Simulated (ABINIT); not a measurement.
Crystal: CsBr.

```
Cs Br
1.0
     4.32562    0.00000    0.00000
     0.00000    4.32562    0.00000
     0.00000    0.00000    4.32562
Cs Br
1 1
Cartesian
  0.0000 0.0000 0.0000
  2.1628 2.1628 2.1628
```

The cell comes from a database or a generator and needn't be the stable form of this composition.

Base run:

```yaml
Program: ABINIT 10.8.3 (patched build)
Functional: TB-mBJ
Potentials_or_basis: JTH PAW LDA v2.0
Cutoff: 844 eV
k_mesh: 6 × 6 × 6
Occupations: fermi-dirac, width 0.05 eV
Spin: no spin polarisation
```

Its results: band gap on the k mesh 6.50 eV, direct.

**Question.** The run is repeated on the same cell with these changes: functional from TB-mBJ to PBEsol; potentials or basis from JTH PAW LDA v2.0 to PseudoDojo NC SR PBEsol v0.4.1 standard; cutoff from 844 eV to 680 eV. What comes out?

**Answer.** Band gap on the k mesh 4.23 eV, indirect (least direct gap 4.24 eV).

Caveats: spin-orbit coupling is left out, which moves the levels of the heavy elements; the constant c of TB-mBJ comes from the pseudo density here, which moves gaps by up to 0.3 eV between sets of potentials (some runs).

Wall times with 2 atoms in the input: PBEsol band structure, 27 s; TB-mBJ band structure, 2 min. They ran on 4 MPI ranks of Intel Xeon 6975P-C (Granite Rapids). Launch command: `mpirun --bind-to none -np 4 abinit run.abi > log 2>&1`. The times give a sense of scale, and aren't a controlled comparison. The hosts were shared with other jobs, which can slow a run.
